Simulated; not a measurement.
## LiPd across functionals

```
Li Pd
1.0
     2.77623    0.00000    0.00000
    -1.38811    2.40428    0.00000
     0.00000    0.00000    4.10622
Li Pd
1 1
Direct
  0.00000 0.00000 0.00000
  0.33333 0.66667 0.50000
```

Atoms are numbered in the order listed.

Structure from Materials Project entry mp-2744 (possibly hypothetical), not relaxed further.

Spin polarisation is left out, and whether a magnetic state lies lower isn't shown here.

One fixed cell is solved with several functionals by full-potential LAPW, scalar-relativistically. A positive pressure means that the functional wants a larger cell.

The runs use a Γ-centred 15×15×9 k mesh, Fermi–Dirac smearing of 0.05 eV, basis error target 1 meV/atom, no spin polarisation.

Problem. Order the settings by the pressure that they give at this fixed cell, lowest first.
A. PBE
B. LDA
C. r²SCAN
D. PBEsol

Solution. B (-5.52 GPa), D (-1.83 GPa), C (-0.01 GPa), A (2.41 GPa).

```tsv
setting	P (GPa)	lowest level at Γ above −25 eV, from the valence-band top or, without a gap, the Fermi level (eV)
r²SCAN	-0.01	-6.14
LDA	-5.52	-5.96
PBEsol	-1.83	-5.96
PBE	2.41	-5.91
```

Cost: 4 timed runs behind this (inputs of 2 atoms) took 36 to 47 s of wall time each, on one thread (processor not recorded). Launch command of the longest: `dft run input.yaml --threads 1 --pin off --max-ram 2048MiB --backend cpu --events-out ev --progress --plain --runs-dir out`. The program was a development build.
